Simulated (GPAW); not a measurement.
Crystal: TiS2.

```
Ti S
1.0
     3.41200    0.00000    0.00000
    -1.70600    2.95488    0.00000
     0.00000    0.00000    5.69500
Ti S
1 2
Direct
  0.00000 0.00000 0.00000
  0.66667 0.33333 0.75000
  0.33333 0.66667 0.25000
```

- Program: GPAW 26.7.0
- Task: relaxation of cell and atoms
- Functional: BLYP
- Potentials or basis: PAW data sets generated in the run's folder for this functional
- Cutoff: 600 eV
- Basis: pw
- k mesh: 9 × 9 × 5
- Occupations: fermi-dirac, width 0.05 eV
- Spin: no spin polarisation

At the start: pressure 5.0 GPa; volume 19.14 Å³/atom.

Where does the relaxation end?

Over 38 steps the energy falls by 52.3 meV/atom and the volume is 23.90 Å³/atom (+24.9 %); space group P-3m1 (No. 164, to 0.05 Å).

Step by step:
| step | energy change (eV) | largest force (eV/Å) | pressure (GPa) | volume (Å³) |
| --- | --- | --- | --- | --- |
| 1 | 0.0000 | 0.0411 | 5.00 | 57.42 |
| 2 | -0.0109 | 0.0284 | 4.34 | 57.76 |
| 3 | -0.0277 | 0.1460 | 3.18 | 58.41 |
| 4 | -0.0444 | 0.2739 | 1.81 | 59.29 |
| 5 | -0.0580 | 0.3660 | 0.57 | 60.30 |
| 6 | -0.0695 | 0.3868 | -0.29 | 61.28 |
| 7 | -0.0806 | 0.3283 | -0.65 | 62.15 |
| 8 | -0.0906 | 0.2021 | -0.56 | 62.85 |
| 9 | -0.0976 | 0.0165 | -0.07 | 63.45 |
| 10 | -0.1003 | 0.1624 | 0.50 | 64.04 |
| 11 | -0.1010 | 0.1502 | 0.45 | 64.05 |
| 12 | -0.1024 | 0.1267 | 0.35 | 64.08 |
| 13 | -0.1041 | 0.0937 | 0.22 | 64.12 |
| 14 | -0.1061 | 0.0538 | 0.07 | 64.17 |
| 15 | -0.1080 | 0.0107 | -0.08 | 64.21 |
| 16 | -0.1099 | 0.0314 | -0.22 | 64.25 |
| 17 | -0.1116 | 0.0679 | -0.30 | 64.27 |
| 18 | -0.1133 | 0.0971 | -0.33 | 64.26 |
| 19 | -0.1151 | 0.1134 | -0.26 | 64.23 |
| 20 | -0.1170 | 0.1116 | -0.08 | 64.18 |
| 21 | -0.1188 | 0.0897 | 0.21 | 64.11 |
| 22 | -0.1204 | 0.0530 | 0.57 | 64.08 |
| 23 | -0.1219 | 0.0201 | 0.85 | 64.16 |
| 24 | -0.1242 | 0.0104 | 0.94 | 64.41 |
| 25 | -0.1278 | 0.0330 | 0.76 | 64.89 |
| 26 | -0.1324 | 0.0756 | 0.38 | 65.59 |
| 27 | -0.1372 | 0.0933 | 0.03 | 66.45 |
| 28 | -0.1419 | 0.0438 | -0.02 | 67.33 |
| 29 | -0.1455 | 0.0546 | 0.20 | 68.21 |
| 30 | -0.1486 | 0.0609 | 0.04 | 69.24 |
| 31 | -0.1521 | 0.0276 | -0.42 | 70.32 |
| 32 | -0.1551 | 0.0294 | -0.24 | 71.01 |
| 33 | -0.1555 | 0.0745 | 0.58 | 71.37 |
| 34 | -0.1563 | 0.0332 | 0.36 | 71.49 |
| 35 | -0.1568 | 0.0282 | 0.01 | 71.69 |
| 36 | -0.1569 | 0.0258 | 0.02 | 71.69 |
| 37 | -0.1569 | 0.0214 | 0.04 | 71.69 |
| 38 | -0.1569 | 0.0155 | 0.06 | 71.69 |

Final structure:
```xyz
3
Lattice="3.4922 0.0000 0.0000 -1.7461 3.0243 0.0000 0.0000 0.0000 6.7881" Properties=species:S:1:pos:R:3 pbc="T T T"
Ti    0.0000    0.0000    0.0000
S     1.7461    1.0081    5.3754
S     0.0000    2.0162    1.4127
```

Caveat: the real-space grid changes only in steps as the cell moves; the volume moved by over 15 % at a fixed basis, so the end points are rough; this functional lacks dispersion, which binds the layers, so the pressure and a relaxed spacing across them are unreliable, and here the layers came unbound; the volume moved by +25 % from the deposited cell, more than functionals usually miss.

Timing: the BLYP cell relaxation behind this (3 atoms in its input) took 24 min of wall time on one thread of Arm Neoverse V1. The host was shared with other jobs, which can slow a run.
